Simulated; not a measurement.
# CdS with oxygen replacing S: Gradients around a point defect

Defect: oxygen replacing S, neutral cell, 54 atoms; a supercell of CdS (zinc blende type, F-43m) built from a structure deposited in the COD, with the ions relaxed around the defect (PBE).

Space group F-43m (No. 216); a = 17.4990 Å.

| site | Wyckoff | site symmetry | x | y | z |
| --- | --- | --- | --- | --- | --- |
| Cd1 | 16e | .3m | 0.4253 | 0.0747 | 0.4253 |
| Cd3 | 24g | 2.mm | 0.7500 | 0.0826 | 0.7500 |
| Cd5 | 48h | ..m | 0.7494 | 0.9166 | 0.5834 |
| Cd14 | 4d | -43m | 0.7500 | 0.7500 | 0.7500 |
| Cd18 | 16e | .3m | 0.0832 | 0.5832 | 0.9168 |
| O | 4a | -43m | 0.5000 | 0.0000 | 0.5000 |
| S29 | 48h | ..m | 0.6642 | 0.0011 | 0.6642 |
| S32 | 16e | .3m | 0.8334 | 0.8334 | 0.6666 |
| S36 | 16e | .3m | 0.1667 | 0.6667 | 0.8333 |
| S42 | 24f | 2.mm | 0.0000 | 0.6669 | 0.0000 |

One atom of each set is listed; the run and its k-mesh use a cell of 54 atoms with edges of 12.37, 12.37, 12.37 Å.

Computed with an electronic-structure code: DFT, PBE, plane waves and PAW, scalar-relativistic, 420 eV cutoff, Γ-centred 2×2×2 k-points, Fermi–Dirac smearing 0.01 eV.

V_zz is the principal component of the electric field gradient with the largest magnitude, η = (V_xx − V_yy)/V_zz and C_Q = eQV_zz/h.

Moments used: Q(17O) = -25.58 mb; Q(33S) = -69.40 mb. A dash for C_Q marks nuclei without such a moment.

Task: List the sites by distance from the defect with their parameters.

Result: The run is not spin-polarised.

| site | atoms alike | distance (Å) | V_zz (10²¹ V/m²) | η | C_Q (MHz) |
| --- | --- | --- | --- | --- | --- |
| O | 1 | 0.00 | 0.00 | – | 0 |
| Cd1 | 4 | 2.26 | -2.30 | 0.00 | – |
| S29 | 12 | 4.06 | 1.97 | 0.51 | -3.31 |
| Cd5 | 12 | 4.83 | -0.51 | 0.08 | – |
| S42 | 6 | 5.83 | 0.011 | 0.50 | -0.019 |
| Cd3 | 6 | 6.35 | -1.05 | 0.71 | – |
| S36 | 4 | 7.14 | -0.36 | 0.00 | 0.597 |
| S32 | 4 | 7.14 | -0.23 | 0.00 | 0.392 |
| Cd14 | 1 | 7.58 | 0.00 | – | – |
| Cd18 | 4 | 7.58 | 0.14 | 0.00 | – |

In the pure host every site is cubic and has no gradient, so all of these come from the defect and its images; values under about 0.05 can also be noise of the relaxation.

The impurity has 4 Cd at 2.26 Å.

The defect repeats with the cell of 54 atoms, so it feels its images. Cd3, S36, S32, Cd14 and Cd18 lie about as near to a second image as to the first, so V_zz and η there (zeros too) aren't those beside a lone defect. The relaxation keeps the site symmetry -43m of the start, so the impurity can't leave its site; a start off the site could end lower. Without spin–orbit coupling (the program notes it for Cd) the gradients can shift by some per cent, and by up to a factor of two as the program warns. With a gap of 0.9 eV on this mesh, small gradients can still move by 0.1 × 10²¹ V/m² or more as the k-mesh gets denser.

Cost: a run of the calculation behind this (54 atoms in its input) took 3.5 min of wall time on 4 threads of Arm Neoverse V1, with a peak memory of 6.6 GiB. Command: `dft run input.yaml --threads 4 --pin off --max-ram 8192MiB --backend cpu --events-out ev --progress --plain --runs-dir out`. The machine was shared, and the program was a development build.
